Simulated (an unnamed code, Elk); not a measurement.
# LuHg (Pm-3m): two all-electron programs compared

```
Lu Hg
1.0
     3.60700    0.00000    0.00000
     0.00000    3.60700    0.00000
     0.00000    0.00000    3.60700
Lu Hg
1 1
Cartesian
  1.8035 1.8035 1.8035
  0.0000 0.0000 0.0000
```

Cell and positions are as listed in the database, not relaxed. Both programs use PBEsol, scalar-relativistic bands, a 8×8×8 mesh for the density and a 12×12×12 mesh for the levels. Elk 11.2.3 with local patches: APW+lo, RKmax 7.5, extra and conduction local orbitals on the fine mesh. The unnamed code: LAPW with a basis error target of 1 meV/atom.

(1) How do the interband spectra along x compare, as means of ε₂ over windows of 3 eV (independent particles; Gaussian lines of σ = 0.15 eV in the unnamed code, Lorentzian lines of half width 0.14 eV in Elk)?

(2) And the Drude plasma energy along x?

Results:

(1) 

| window (eV) | Elk | unnamed code | unnamed code/Elk |
| --- | --- | --- | --- |
| 3 to 6 | 6.69 | 6.73 | 1.01 |
| 6 to 9 | 3.91 | 3.92 | 1.00 |
| 9 to 12 | 1.68 | 1.65 | 0.98 |
| 12 to 15 | 0.71 | 0.66 | 0.94 |
| 15 to 18 | 0.73 | 0.72 | 0.99 |

Lorentzian tails move some weight between windows, most of all next to a gap or a strong peak.

(2) Elk's sum at the mesh points (smearing 0.14 eV) gives 4.93 eV, the unnamed code's at the mesh points (smearing 0.027 eV) 5.96 eV, and a sum over the unnamed code's slopes with each state quadratic over its cell 5.01 eV. Sums at mesh points hang on mesh and smearing, so their spread is mostly sampling and not basis.

Known limits: no spin-orbit coupling on heavy atoms; filled d bands lie too high at this level, so their transitions start too early; these sums move with the mesh, by several per cent and more for small sheets.

Wall-clock times with 2 atoms in the input: PBEsol band structure in the unnamed code, 39 s on one thread of AMD EPYC 9R45 (Zen 5). The hosts were shared with other jobs. The unnamed code was a development build.
